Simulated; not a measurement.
# NbTl3Se4: short molecular dynamics at 1200 K

Method: DFT PBE+D3(BJ), scalar-relativistic, plane waves, PAW. Settings: plane waves to 420 eV, k-mesh 1×1×1 (Γ-centred), Fermi–Dirac smearing 0.1 eV. The mesh is coarse. Spin–orbit coupling is left out, which matters for the heavy elements here. No spin polarisation.

16 atoms, starting at 1.04 times the perfect crystal's volume (space group I-43m, the cell as given, not relaxed at this level); Langevin thermostat at 1200 K (friction 0.02 fs⁻¹), fixed cell; 81 steps of 3 fs. The run is short and not equilibrated.

First frame:

```xyz
16
Lattice="8.0622 0.0000 0.0000 0.0000 8.0622 0.0000 0.0000 0.0000 8.0622" Properties=species:S:1:pos:R:3 pbc="T T T"
Nb    0.0000    0.0000    0.0000
Nb    4.0311    4.0311    4.0311
Tl    0.0000    0.0000    4.0311
Tl    4.0311    4.0311    0.0000
Tl    0.0000    4.0311    0.0000
Tl    4.0311    0.0000    4.0311
Tl    4.0311    0.0000    0.0000
Tl    0.0000    4.0311    4.0311
Se    2.6190    2.6190    2.6190
Se    6.6501    6.6501    6.6501
Se    6.6501    1.4121    1.4121
Se    2.6190    5.4432    5.4432
Se    1.4121    6.6501    1.4121
Se    5.4432    2.6190    5.4432
Se    1.4121    1.4121    6.6501
Se    5.4432    5.4432    2.6190
```

```
Mean temperature over the second half                                                                                                                                                                                                                                                   : 1298 K
Mean pressure over the second half (kinetic part included)                                                                                                                                                                                                                              : 0.0 GPa
Mean potential energy above the perfect crystal (as given, at volume ratio 1; besides heat the difference comes from the volume, 4 % larger, and the crystal's own forces of up to 0.50 eV/Å and pressure of -0.5 GPa; its own run had another smearing, without effect beside its gap) : 119 meV/atom
Mean-square drift of Nb from first to last step (mean shift of all atoms removed)                                                                                                                                                                                                       : 0.11 Å²
Mean-square drift of Se from first to last step (mean shift of all atoms removed)                                                                                                                                                                                                       : 0.17 Å²
Mean-square drift of Tl from first to last step (mean shift of all atoms removed)                                                                                                                                                                                                       : 0.08 Å²
```

Pair distribution functions g(r), second half of the run, up to half the cell's height:

| r (Å) | Nb-Se | Nb-Tl | Se-Se | Se-Tl |
| --- | --- | --- | --- | --- |
| 2.15 | 0.0 | 0.0 | 0.0 | 0.0 |
| 2.25 | 4.7 | 0.0 | 0.0 | 0.0 |
| 2.35 | 12.4 | 0.0 | 0.0 | 0.0 |
| 2.45 | 9.5 | 0.0 | 0.0 | 0.0 |
| 2.55 | 4.6 | 0.0 | 0.0 | 0.0 |
| 2.65 | 3.7 | 0.0 | 0.0 | 0.0 |
| 2.75 | 0.5 | 0.0 | 0.0 | 0.5 |
| 2.85 | 0.0 | 0.0 | 0.0 | 1.4 |
| 2.95 | 0.0 | 0.0 | 0.0 | 1.4 |
| 3.05 | 0.0 | 0.0 | 0.0 | 2.4 |
| 3.15 | 0.0 | 0.0 | 0.0 | 2.2 |
| 3.25 | 0.0 | 0.0 | 0.0 | 2.6 |
| 3.35 | 0.0 | 0.0 | 0.0 | 3.1 |
| 3.45 | 0.0 | 1.5 | 0.0 | 2.6 |
| 3.55 | 0.0 | 0.3 | 0.6 | 3.2 |
| 3.65 | 0.0 | 0.2 | 1.4 | 1.7 |
| 3.75 | 0.0 | 2.5 | 2.0 | 1.6 |
| 3.85 | 0.0 | 3.1 | 1.9 | 1.8 |
| 3.95 | 0.0 | 4.6 | 3.8 | 2.0 |

Along the run (potential energy from its first value; pressure with the kinetic part):

| t (fs) | T (K) | ΔE_pot (meV/atom) | P (GPa) |
| --- | --- | --- | --- |
| 0.0 | 1125 | 0.0 | -0.4 |
| 9.0 | 977 | 17.2 | -0.7 |
| 18.0 | 702 | 43.8 | -0.9 |
| 27.0 | 579 | 53.7 | -1.0 |
| 36.0 | 1034 | 47.5 | -0.5 |
| 45.0 | 1236 | 47.7 | 0.1 |
| 54.0 | 1425 | 54.5 | 0.9 |
| 63.0 | 1239 | 64.3 | 1.4 |
| 72.0 | 1333 | 67.6 | 1.7 |
| 81.0 | 950 | 80.3 | 1.6 |
| 90.0 | 943 | 88.8 | 1.3 |
| 99.0 | 1170 | 80.7 | 0.9 |
| 108.0 | 1343 | 81.0 | 0.5 |
| 117.0 | 1322 | 91.1 | 0.0 |
| 126.0 | 1235 | 96.7 | -0.3 |
| 135.0 | 1344 | 109.8 | -0.5 |
| 144.0 | 1311 | 120.8 | -0.5 |
| 153.0 | 1275 | 118.2 | -0.8 |
| 162.0 | 1622 | 108.6 | -0.6 |
| 171.0 | 1655 | 110.9 | -0.4 |
| 180.0 | 1367 | 127.1 | 0.1 |
| 189.0 | 1161 | 142.3 | 0.3 |
| 198.0 | 1047 | 139.3 | 0.3 |
| 207.0 | 1354 | 127.5 | 0.5 |
| 216.0 | 1066 | 114.0 | 0.4 |
| 225.0 | 1241 | 103.7 | 0.5 |
| 234.0 | 1229 | 102.8 | 0.7 |
| 243.0 | 1026 | 102.4 | 0.6 |

Wall-clock times with 16 atoms in the input: PBE+D3(BJ) single point, 3.1 s; PBE+D3(BJ) dynamics run, 3.6 min. They ran on 4 threads (processor not recorded). Launch command: `dft run input.yaml --threads 4 --pin off --max-ram 5120MiB --backend cpu --events-out ev --progress --plain --runs-dir out`. The times give a sense of scale, and aren't a controlled comparison. The program was a development build.
